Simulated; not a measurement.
# SiRh, space group Pm-3m: a charge-density difference against the sublattices

With the program, Python API.

Typed at the interpreter:
```pycon
>>> import dft
>>> import numpy as np
>>> VECTORS = np.array([
...     [2.983008, 0.0, 0.0],
...     [0.0, 2.983008, 0.0],
...     [0.0, 0.0, 2.983008],
... ])
>>> SITES = [
...     ('Si', [0.5, 0.5, 0.5]),
...     ('Rh', [0.0, 0.0, 0.0]),
... ]
>>> def on_lattice(cell):
...     crystal = dft.Crystal(lattice=dft.Lattice.of(cell))
...     for symbol, position in SITES:
...         crystal = crystal.atom(symbol, position)
...     return crystal
...
>>> # same cell, cutoff and mesh for the crystal and its parts
>>> def solve(crystal):
...     return (
...         crystal.calculation()
...         .scf(tolerance=1e-10)
...         .functional('pbesol')
...         .occupations('fermi_dirac', width=50 * dft.meV)
...         .basis(460, grid_basis='typed')
...         .kpoints(10, 10, 10)
...         .density()
...         .run(threads=1)
...     )
...
>>> whole = solve(on_lattice(VECTORS))
>>> difference = whole.density().channels[0].density_e_per_ang3.copy()
>>> binding = whole.report['free_energy_ev']
>>> for element in ['Si', 'Rh']:
...     part = dft.Crystal(lattice=dft.Lattice.of(VECTORS))
...     for symbol, position in SITES:
...         if symbol == element:
...             part = part.atom(symbol, position)
...     alone = solve(part)
...     difference -= alone.density().channels[0].density_e_per_ang3
...     binding -= alone.report['free_energy_ev']
...     print(f'{element} sublattice: {alone.report["n_electrons"]:g} electrons, {alone.report["n_iterations"]} iterations')
...
Si sublattice: 4 electrons, 7 iterations
Rh sublattice: 17 electrons, 7 iterations
>>> voxel = abs(np.linalg.det(VECTORS)) / difference.size
>>> print(f'energy of the crystal less its unpolarised sublattices: {binding / len(SITES):.4f} eV/atom')
energy of the crystal less its unpolarised sublattices: -2.4830 eV/atom
>>> print(f'net charge of the difference {difference.sum() * voxel:.5f} e, charge rearranged {0.5 * np.abs(difference).sum() * voxel:.3f} e')
net charge of the difference -0.00000 e, charge rearranged 0.276 e
>>> print(f'extremes {difference.min():.4f} and {difference.max():.4f} e/A^3')
extremes -0.1818 and 0.2159 e/A^3
>>> for (symbol, position) in SITES:
...     index = tuple(int(round(p * n)) % n for p, n in zip(position, difference.shape))
...     print(f'  change of the pseudo-density at the grid point nearest {symbol}: {difference[index]:+.4f} e/A^3')
...
  change of the pseudo-density at the grid point nearest Si: -0.0143 e/A^3
  change of the pseudo-density at the grid point nearest Rh: -0.0620 e/A^3
>>> profile = difference.mean(axis=(0, 1))
>>> print('planar mean along the third vector:', np.round(profile[:: max(len(profile) // 12, 1)], 4))
planar mean along the third vector: [ 0.0034 -0.0106  0.0048  0.0157  0.0074 -0.0098 -0.0185 -0.0098  0.0074
  0.0157  0.0048 -0.0106]
```

Reading the output:
- The run is spin-unpolarised.
- The mesh is modest for a metal, so energies can be off by several to tens of meV an atom and pressures by half a GPa or more; differences at equal mesh fare better.
- Grid values close to the nuclei reflect the PAW or pseudopotential construction, not the all-electron fields.
- The structure comes from a database of computed cells and needn't be a stable or known phase.
- Charge moved counts every rearrangement, bonding and polarisation too, and is no transfer between atoms; the bare sublattices are artificial references. Values near the nuclei depend on the potentials.
- It ran for 4.3 s on 1 thread of Arm Neoverse V2, with other jobs on the host, peak memory 0.35 GiB.
